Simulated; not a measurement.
# CuWO4 (P-1): further runs

Aim: see how the results for CuWO4 move with the level of theory and the settings. Levels: PBE, PBEsol. Tasks: single point.

Program: an electronic-structure code. These are calculated values, not measurements. Logs are shortened: lines on timing, memory, paths and dates and some standing lists are left out, and cuts for length are marked.

## 1. The structure

The typed cell holds 12 atoms: a = 4.696 Å, b = 4.874 Å, c = 5.829 Å, α = 88.37°, β = 82.79°, γ = 87.56°.

## 2. Single point, PBE

Contents of input.yaml:

```yaml
crystal:
  lattice:
    - [4.6964, 0.0, 0.0]
    - [0.2074845662, 4.8691813598, 0.0]
    - [0.7315390857, 0.1347758051, 5.7810405412]
  atoms:
    - { symbol: W, position: [0.9834, 0.267, 0.8255] }
    - { symbol: W, position: [0.0166, 0.733, 0.1745] }
    - { symbol: Cu, position: [0.5038, 0.2362, 0.3379] }
    - { symbol: Cu, position: [0.4962, 0.7638, 0.6621] }
    - { symbol: O, position: [0.2155, 0.0512, 0.0964] }
    - { symbol: O, position: [0.7845, 0.9488, 0.9036] }
    - { symbol: O, position: [0.2707, 0.0956, 0.6141] }
    - { symbol: O, position: [0.7293, 0.9044, 0.3859] }
    - { symbol: O, position: [0.7757, 0.4324, 0.1231] }
    - { symbol: O, position: [0.2243, 0.5676, 0.8769] }
    - { symbol: O, position: [0.7519, 0.4171, 0.6444] }
    - { symbol: O, position: [0.2481, 0.5829, 0.3556] }
kpoints:
  mp_grid: { grid: [6, 6, 5] }
scf:
  occupations: { method: fermi_dirac, width: 0.05 }
hamiltonian:
  xc: pbe
  pseudopotentials: { kind: all_electron, lapw: { basis_error: 0.001 } }
output:
  forces: true
  stress: true
  eigenvalues: true
  populations: true
```

Potentials or basis: all-electron LAPW, scalar-relativistic.

On the command line:

```console
$ dft run input.yaml --threads 8 --pin off --max-ram 24576MiB --backend cpu --events-out ev --progress --plain --runs-dir out
```

The log of the run:

```text
Warning: RAYON_NUM_THREADS=8 ignored (pool sized by the plan → 8); use --threads N
W: projections on atomic orbitals take those of the free atom 1s2 2s2 2p6 3s2 3p6 3d10 4s2 4p6 4d10 4f14 5s2 5p6 5d4 6s2, of charge +0.00 (hamiltonian.pseudopotentials.projection_atoms)
Cu: projections on atomic orbitals take those of the free atom 1s2 2s2 2p6 3s2 3p6 3d10 4s1, of charge +0.00 (hamiltonian.pseudopotentials.projection_atoms)
O: projections on atomic orbitals take those of the free atom 1s2 2s2 2p4, of charge +0.00 (hamiltonian.pseudopotentials.projection_atoms)
LAPW: plane waves up to 12.893 Å⁻¹, error target 1.0e-3 eV per atom; small_component_spin mean_spin; O in spheres of 0.725 Å, 8 of its electrons in bands, Dirac shells []; Cu in spheres of 1.009 Å, 19 of its electrons in bands, Dirac shells []; W in spheres of 1.009 Å, 46 of its electrons in bands, Dirac shells [] (how accurate: hamiltonian.pseudopotentials.lapw.basis_error, Limitations)
Engine: dft, x86_64-unknown-linux-gnu
Pseudopotentials: kind: all_electron
Pseudopotential: W, LAPW, valence charge 46, lapw/all_electron/scalar/gaussian/W, Koelling and Harmon's equation, gaussian nucleus
Pseudopotential: Cu, LAPW, valence charge 19, lapw/all_electron/scalar/gaussian/Cu, Koelling and Harmon's equation, gaussian nucleus
Pseudopotential: O, LAPW, valence charge 8, lapw/all_electron/scalar/gaussian/O, Koelling and Harmon's equation, gaussian nucleus
Functional definition: PBE
  parameter kappa = 0.804
  parameter beta = 0.06672455060314922
  exchange = pbe_x(kappa = kappa, mu = beta*pi^2/3)
  correlation = pbe_c(beta = beta)
Crystal: 12 atoms, lattice volume = 132.199 Å³
Basis set: ecut = 633.3608783443888 eV, 4801 PW (Γ), exchange–correlation at level 2
Bands: 117, of which v1, the nominal top of the filled ones, is band 97 counted from 1 (96 counted from 0)
Symmetry: 2 space group operations
Space group: P-1 (ITA 2), of the structure as read, at distance tolerance 5.1e-5 Å
k-points: 92 of 180
Non-local potential: W, projectors of the file, none
Non-local potential: Cu, projectors of the file, none
Non-local potential: O, projectors of the file, none
Initial density: superposition of atomic densities (chi_scale 0.1, normalization cell, long waves kept (reshape's long-wave potential 0.11 eV rms))
Initial wavefunctions: plane waves of lowest kinetic energy (no species holds an atomic orbital)
Functional: x = pbe(κ = 0.804, μ = 0.2195149727645171), c = pbe(β = 0.06672455060314922)
iter 1 solved again at ethr=2.83e-2 eV; its pass at ethr=1.00e-1 eV (dr2=5.49e1 eV) is discarded
SCF iter   1: F=—  HF=-984877.600032 eV  |F-HF|=—  |Δ(HF+E_count)|=         —  Δρ=1.92e-1  dr2=5.49e1  ethr=2.83e-2  ⟨swp⟩=2.0  Hψ=69340  notcnv=0
preconditioner: auto → LDOS  [metal: Δε(μ)=0.004 eV  Ē_g=19.152 eV  σ=0.050 eV  W_gap=0.02  n_scr=52 (ndim 8)  ℏωp=33.9 eV  f_vac=0.087  D(μ)=6.57/eV (n_scr^D=62)  β→1.0]
SCF iter   2: F=—  HF=-984865.993136 eV  |F-HF|=—  |Δ(HF+E_count)|=    1.16e1  Δρ=1.37e-1  dr2=2.77e1  ethr=2.83e-2  ⟨swp⟩=3.0  Hψ=33021  notcnv=0
SCF iter   3: F=—  HF=-984860.168404 eV  |F-HF|=—  |Δ(HF+E_count)|=    5.82e0  Δρ=5.12e-2  dr2=4.30e0  ethr=1.43e-2  ⟨swp⟩=3.0  Hψ=34023  notcnv=0
[... 28 lines left out ...]
  Basis errors (estimates in eV, not in F): energy 4.5e-4 per atom: plane waves 4.0e-4 (2.5e-4 summed), levels above the bands 3.1e-114, relativity 1.0e-7, radial functions 4.8e-5, core shells 4.6e-8; eigenvalues (radial functions only) 8.3e-6; not estimated: angular momenta, meshes, grids; target (lapw.basis_error) 1.0e-3; muffin-tin radii O 0.725 Å, Cu 1.009 Å, W 1.009 Å
--- Forces (eV/Å), atoms counted from 1 ---
  atom   1  W      0.75019672    -2.89567353     0.62431129
  atom   2  W     -0.75019672     2.89567353    -0.62431129
  atom   3  Cu    -0.47117856     0.68596243    -0.13363812
  atom   4  Cu     0.47117856    -0.68596243     0.13363812
  atom   5  O     -0.21907619    -0.11611362    -0.08321815
  atom   6  O      0.21907619     0.11611362     0.08321815
  atom   7  O     -0.49043848     0.41225958     0.39577561
  atom   8  O      0.49043848    -0.41225958    -0.39577561
  atom   9  O     -0.04006448    -0.46598618    -0.44090992
  atom  10  O      0.04006448     0.46598618     0.44090992
  atom  11  O     -1.22388844     1.34196601    -0.99631979
  atom  12  O      1.22388844    -1.34196601     0.99631979
  max |Σ_I F_I| component: 0.00e0 eV/Å
--- Stress (GPa, compression-positive) ---
        7.412973      -0.419434       3.514779
       -0.419434       6.807517      -0.999394
        3.514779      -0.999394       7.622037
  P = ⅓ Tr σ = 7.2808 GPa (72.808 kbar)
--- Band table (eV; the first three rows and the last of 92) ---
  k-point 0: bands = ["-553.1640", "-553.1640", "-494.0624", "-494.0624", "-493.8733", "-493.8733", "-493.8332", "-493.8332", "-493.2162", "-493.2162", "-407.1993", "-407.1993", "-407.1920", "-407.1920", "-407.1787", "-407.1787", "-222.2721", "-222.2721", "-222.2614", "-222.2614", "-222.2589", "-222.2589", "-222.2563", "-222.2563", "-222.2402", "-222.2402", "-100.1357", "-100.1354", "-63.2231", "-63.2135", "-57.7584", "-57.7546", "-57.7244", "-57.7229", "-57.0582", "-57.0576", "-27.7388", "-27.6875", "-27.6443", "-27.5113", "-27.5011", "-27.4559", "-17.4720", "-17.4708", "-17.4556", "-17.4550", "-17.4464", "-17.4455", "-17.4441", "-17.4409", "-17.4375", "-17.4370", "-17.4332", "-17.4310", "-17.4272", "-17.4261", "-7.6944", "-6.5468", "-6.3631", "-6.2775", "-6.1840", "-5.9971", "-5.4939", "-5.2079", "4.5840", "4.8700", "5.2444", "5.5919", "5.7298", "5.9685", "6.4445", "6.6029", "6.6980", "6.9718", "7.2672", "7.6510", "7.7316", "7.9104", "8.2274", "8.3458", "8.7153", "8.8327", "9.2034", "9.2938", "9.3860", "9.6038", "9.8958", "9.9998", "10.2615", "10.3074", "10.3534", "10.7341", "10.7674", "10.8207", "10.9226", "11.4066", "11.4594", "11.8677", "14.3681", "14.6345", "14.8595", "15.1467", "15.2770", "15.9539", "16.9944", "18.5144", "18.8431", "19.1149", "19.5730", "21.3367", "21.6363", "22.1576", "22.7041", "23.1153", "23.3932", "23.4956", "24.9425"]
  k-point 1: bands = ["-553.1640", "-553.1640", "-494.0624", "-494.0624", "-493.8733", "-493.8733", "-493.8332", "-493.8332", "-493.2162", "-493.2162", "-407.1993", "-407.1993", "-407.1920", "-407.1920", "-407.1787", "-407.1787", "-222.2721", "-222.2721", "-222.2614", "-222.2614", "-222.2589", "-222.2589", "-222.2563", "-222.2563", "-222.2402", "-222.2402", "-100.1357", "-100.1354", "-63.2231", "-63.2135", "-57.7584", "-57.7546", "-57.7244", "-57.7229", "-57.0582", "-57.0576", "-27.7379", "-27.6880", "-27.6441", "-27.5118", "-27.5010", "-27.4562", "-17.4720", "-17.4708", "-17.4556", "-17.4550", "-17.4464", "-17.4455", "-17.4441", "-17.4409", "-17.4375", "-17.4370", "-17.4332", "-17.4310", "-17.4272", "-17.4261", "-7.6182", "-6.5797", "-6.5372", "-6.2436", "-6.1576", "-5.9558", "-5.4822", "-5.2026", "4.7156", "4.9813", "5.2675", "5.5206", "5.6620", "6.1823", "6.3636", "6.5313", "6.6092", "6.8850", "7.2717", "7.4799", "7.7131", "8.0123", "8.3405", "8.5185", "8.6758", "8.7525", "9.0650", "9.1855", "9.3747", "9.5403", "9.8487", "9.9980", "10.2343", "10.3605", "10.3776", "10.5628", "10.7805", "10.8444", "11.0874", "11.4920", "11.5423", "11.8952", "14.3596", "14.4936", "14.9104", "15.1106", "15.4369", "15.8494", "17.3806", "18.4784", "18.5590", "19.1900", "19.5598", "21.0002", "21.9087", "22.2610", "22.7823", "22.9055", "23.5634", "23.7467", "24.8106"]
  k-point 2: bands = ["-553.1640", "-553.1640", "-494.0624", "-494.0624", "-493.8733", "-493.8733", "-493.8332", "-493.8332", "-493.2162", "-493.2162", "-407.1993", "-407.1993", "-407.1920", "-407.1920", "-407.1787", "-407.1787", "-222.2721", "-222.2721", "-222.2614", "-222.2614", "-222.2589", "-222.2589", "-222.2563", "-222.2563", "-222.2402", "-222.2402", "-100.1357", "-100.1354", "-63.2231", "-63.2135", "-57.7584", "-57.7546", "-57.7244", "-57.7229", "-57.0582", "-57.0576", "-27.7364", "-27.6890", "-27.6438", "-27.5126", "-27.5008", "-27.4565", "-17.4720", "-17.4708", "-17.4557", "-17.4550", "-17.4464", "-17.4455", "-17.4441", "-17.4409", "-17.4375", "-17.4370", "-17.4332", "-17.4310", "-17.4272", "-17.4261", "-7.4378", "-6.8732", "-6.5266", "-6.2509", "-6.1355", "-5.9145", "-5.4640", "-5.1943", "5.0074", "5.2490", "5.3326", "5.3782", "5.7726", "5.9887", "6.0271", "6.3065", "6.7217", "6.9192", "7.3857", "7.5497", "7.7429", "8.0788", "8.1672", "8.4739", "8.7319", "8.7628", "8.9535", "9.0585", "9.1972", "9.3561", "9.8935", "9.9648", "10.2553", "10.3131", "10.4684", "10.5069", "10.7771", "10.9395", "11.2538", "11.4638", "11.6542", "12.0482", "14.1495", "14.5480", "14.9536", "15.1697", "15.5938", "15.6238", "18.1210", "18.2620", "18.5959", "19.0768", "19.2836", "20.5330", "22.3045", "22.4916", "22.7247", "23.0267", "23.7999", "24.0517", "24.3627"]
  k-point 91: bands = ["-553.1640", "-553.1640", "-494.0624", "-494.0624", "-493.8733", "-493.8733", "-493.8332", "-493.8332", "-493.2162", "-493.2162", "-407.1993", "-407.1993", "-407.1920", "-407.1920", "-407.1787", "-407.1787", "-222.2721", "-222.2721", "-222.2614", "-222.2614", "-222.2589", "-222.2589", "-222.2563", "-222.2563", "-222.2402", "-222.2402", "-100.1357", "-100.1354", "-63.2200", "-63.2166", "-57.7585", "-57.7545", "-57.7241", "-57.7232", "-57.0585", "-57.0573", "-27.7461", "-27.7107", "-27.6138", "-27.5408", "-27.4767", "-27.4559", "-17.4719", "-17.4709", "-17.4561", "-17.4549", "-17.4467", "-17.4455", "-17.4435", "-17.4389", "-17.4387", "-17.4383", "-17.4321", "-17.4312", "-17.4270", "-17.4264", "-6.9254", "-6.7952", "-6.5478", "-6.3992", "-6.2121", "-6.0264", "-5.5607", "-5.3876", "4.7246", "5.0273", "5.2819", "5.4933", "5.7892", "5.9063", "6.1515", "6.5729", "6.7501", "7.1808", "7.5110", "7.6491", "7.8785", "7.9769", "8.0826", "8.4932", "8.6571", "8.8662", "9.0684", "9.1703", "9.3149", "9.3746", "9.6037", "9.8330", "10.1650", "10.3844", "10.4934", "10.5931", "10.8618", "10.8944", "11.1657", "11.3178", "11.6053", "11.7482", "14.4830", "14.4905", "14.8843", "15.1010", "15.3582", "15.5918", "17.7591", "17.8531", "19.4507", "19.8351", "20.7027", "20.7493", "21.5257", "21.7560", "21.9676", "22.7841", "23.0954", "23.3003", "24.6612"]
--- Löwdin populations: 12 sites ---
  site symbol       q [e]
     0      W     72.1958
     1      W     72.1958
     2     Cu     27.8124
     3     Cu     27.8124
     4      O      8.6828
     5      O      8.6828
     6      O      8.7255
     7      O      8.7255
     8      O      8.7284
     9      O      8.7284
    10      O      8.5863
    11      O      8.5863
  spilling = 0.001992 (of n_electrons = 270.000000)
```

Run time: 2.4 min. Hardware: 8 threads of Intel Xeon 6975P-C (Granite Rapids), shared host; peak memory 6.1 GiB.

What came out:

```
Free energy            : -984858.6619 eV
Pressure               : 7.3 GPa
Largest force          : 3.056 eV/Å
Band gap on the k mesh : none (metal or under the smearing width)
Loewdin charges        : W +1.80; Cu +1.19; O -0.68, -0.73, -0.59 e
```

Forces in eV/Å, atoms in the order of the input:
```
W    0.750 -2.896  0.624
W   -0.750  2.896 -0.624
Cu  -0.471  0.686 -0.134
Cu   0.471 -0.686  0.134
O   -0.219 -0.116 -0.083
O    0.219  0.116  0.083
O   -0.490  0.412  0.396
O    0.490 -0.412 -0.396
O   -0.040 -0.466 -0.441
O    0.040  0.466  0.441
O   -1.224  1.342 -0.996
O    1.224 -1.342  0.996
```

Caveat: the run has no spin polarisation; semilocal functionals often make such compounds metallic where correlation or magnetic order opens a gap, which also shifts bond lengths; forces of over 1 eV/Å show positions far from the minimum, so gaps and moduli don't describe the material at rest.

## 3. Single point, PBE (atoms moved at random, drawn with an rms of 0.05 Å)

Contents of input.yaml:

```yaml
crystal:
  lattice:
    - [4.6964, 0.0, 0.0]
    - [0.2074845662, 4.8691813598, 0.0]
    - [0.7315390857, 0.1347758051, 5.7810405412]
  atoms:
    - { symbol: W, position: [0.980794, 0.257908, 0.825652] }
    - { symbol: W, position: [0.009843, 0.734397, 0.180013] }
    - { symbol: Cu, position: [0.508119, 0.226954, 0.336488] }
    - { symbol: Cu, position: [0.493819, 0.776114, 0.658085] }
    - { symbol: O, position: [0.210151, 0.043644, 0.090923] }
    - { symbol: O, position: [0.788067, 0.949615, 0.903838] }
    - { symbol: O, position: [0.275976, 0.09683, 0.606008] }
    - { symbol: O, position: [0.722932, 0.902645, 0.38799] }
    - { symbol: O, position: [0.767215, 0.436109, 0.117418] }
    - { symbol: O, position: [0.217628, 0.56556, 0.88706] }
    - { symbol: O, position: [0.74898, 0.419115, 0.635724] }
    - { symbol: O, position: [0.261802, 0.579517, 0.355747] }
kpoints:
  mp_grid: { grid: [6, 6, 5] }
scf:
  occupations: { method: fermi_dirac, width: 0.05 }
hamiltonian:
  xc: pbe
  pseudopotentials: { kind: all_electron, lapw: { basis_error: 0.001 } }
output:
  forces: true
  stress: true
  eigenvalues: true
  populations: true
```

Potentials or basis: all-electron LAPW, scalar-relativistic.

On the command line:

```console
$ dft run input.yaml --threads 8 --pin off --max-ram 24576MiB --backend cpu --events-out ev --progress --plain --runs-dir out
```

It took 4 min on 8 threads of Intel Xeon 6975P-C (Granite Rapids), shared host; peak memory 5.4 GiB.

It converged, with:

| Item | Value |
| --- | --- |
| Free energy | -984858.5451 eV |
| Pressure | 6.0 GPa |
| Largest force | 2.193 eV/Å |
| Band gap on the k mesh | none (metal or under the smearing width) |
| Loewdin charges | W +1.81; Cu +1.20, +1.19; O -0.66, -0.64, -0.74, -0.73, -0.72, -0.62 e |

Forces in eV/Å, atoms in the order of the input:
```
W    0.503 -0.018 -1.153
W    1.021  0.593  0.065
Cu  -0.676  1.750 -0.412
Cu   0.190 -1.966  0.954
O    0.087  0.434  0.020
O   -0.675 -0.760  0.264
O   -1.395  0.740  1.170
O    1.015 -0.387 -0.682
O    0.219 -0.680 -0.346
O    0.069  0.248 -0.230
O    0.186  0.478  0.409
O   -0.545 -0.433 -0.060
```

Stress tensor (GPa, compression positive):
```
 4.83  2.35 -0.63
 2.35  7.75 -0.39
-0.63 -0.39  5.37
```

Levels at points of the mesh, in eV from the Fermi level:
| k point | band 93 | band 94 | band 95 | band 96 | band 97 | band 98 | band 99 | band 100 | band 101 | band 102 |
| --- | --- | --- | --- | --- | --- | --- | --- | --- | --- | --- |
| (0.00, 0.00, 0.00) | -1.14 | -1.07 | -0.93 | -0.44 | -0.41 | 0.04 | 2.23 | 2.69 | 2.94 | 3.15 |
| (0.00, -0.50, 0.00) | -1.11 | -0.96 | -0.93 | -0.35 | -0.07 | 0.32 | 2.49 | 2.67 | 2.82 | 2.91 |
| (-0.50, 0.00, 0.00) | -1.04 | -0.97 | -0.61 | -0.54 | -0.26 | 0.34 | 2.37 | 2.48 | 2.76 | 3.20 |
| (-0.50, -0.50, 0.00) | -0.97 | -0.92 | -0.63 | -0.55 | -0.04 | 0.22 | 2.49 | 2.64 | 2.88 | 3.20 |

Caveat: the run has no spin polarisation; semilocal functionals often make such compounds metallic where correlation or magnetic order opens a gap, which also shifts bond lengths.

(Part 1 of 2 ends here.)
